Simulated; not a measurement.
## EuAs2Pd2: Pd on an As site + As on a Pd site

All numbers are calculated (PBE, collinear spin, no spin-orbit coupling; PAW set soft_2, 420 eV, k-mesh 4×4×2 shifted by half a step), not measured.

The relaxed host crystal (no gap at this level of theory):

```
As Eu Pd
1.0
     4.35359    0.01025   -0.00307
     0.00032    4.35352   -0.00222
    -2.17531   -2.18184    5.20281
As Eu Pd
2 1 2
Cartesian
  1.0902 3.2690 1.3339
  1.0884 -1.0871 3.8636
  -1.0875 1.0858 2.6003
  1.0897 1.0910 5.1986
  1.0889 1.0909 -0.0010
```

Supercell of 20 atoms, rows of the matrix [[1,-1,0],[-1,-1,0],[-1,-1,-2]] times the cell vectors; Pd on an As site at (0.379, 0.879, 0.257); As on a Pd site at (0.750, 0.750, 0.000) in fractions of the cell above. Atoms are relaxed at the host's cell, from a start shaken by 0.03 Å near the defect.

**Question.** How does the lattice relax around the defect?

**Answer.** Distances from the Pd atom (Å), by shell of the perfect crystal:

```csv
shell,perfect crystal,"relaxed, charge 0"
2 As,2.54 (2.53 to 2.55),2.42 (2.41 to 2.44)
3 Pd,2.55,2.81 (2.75 to 2.85)
```

```csv
charge,moment of the cell (μB),gap of the cell on the mesh (eV)
0,27.58,0.00
```

At charge 0 the unpaired electrons sit on atoms with moments (μB): 4 Eu of 6.70 to 6.74.

No formation energy is given, since most atoms moved, so the host may distort by itself.

Relaxed cell at charge 0:

```
EuAs2Pd2 Pd_As+As_Pd charge 0
1.0
     4.3533   -4.3433   -0.0008
    -4.3539   -4.3638    0.0053
    -0.0033   -0.0001  -10.4003
Pd As Eu
8 8 4
Direct
  0.7744 0.9760 0.3747
  0.9985 0.2349 0.0001
  0.5149 0.7521 0.0001
  0.5033 0.2478 0.5092
  0.0023 0.3114 0.5066
  0.4391 0.7481 0.5067
  0.5060 0.2445 0.0017
  0.9865 0.7649 0.9970
  0.2872 0.4635 0.3492
  0.2576 0.9961 0.8737
  0.7547 0.4931 0.8743
  0.2448 0.5055 0.1095
  0.7508 0.9996 0.1414
  0.7179 0.5152 0.6326
  0.2354 0.0329 0.6321
  0.0165 0.7334 0.4867
  0.7625 0.4923 0.2473
  0.2583 0.9882 0.2476
  0.2406 0.5097 0.7617
  0.7497 0.0008 0.7401
```

Caveats: 4f shell without a U, which puts 4f levels too near the Fermi level; open f or d shells may hold a state above the lowest; most atoms moved far, the host may distort by itself; small supercell, so energies and levels can be off by tenths of an eV; one random start near the defect, so other minima are possible.

Wall times, where recorded: PBE single point (20 atoms), 1.8 min; PBE cell relaxation (5 atoms), 3.7 min; PBE relaxation (20 atoms), 30 min. They ran on 8 threads of Arm Neoverse N1. Launch command: `dft run input.yaml --threads 8 --pin off --max-ram 14336MiB --backend cpu --events-out ev --progress --plain --runs-dir out`. Each time covers all that its run computed. The machines were shared with other jobs. The program was a development build.
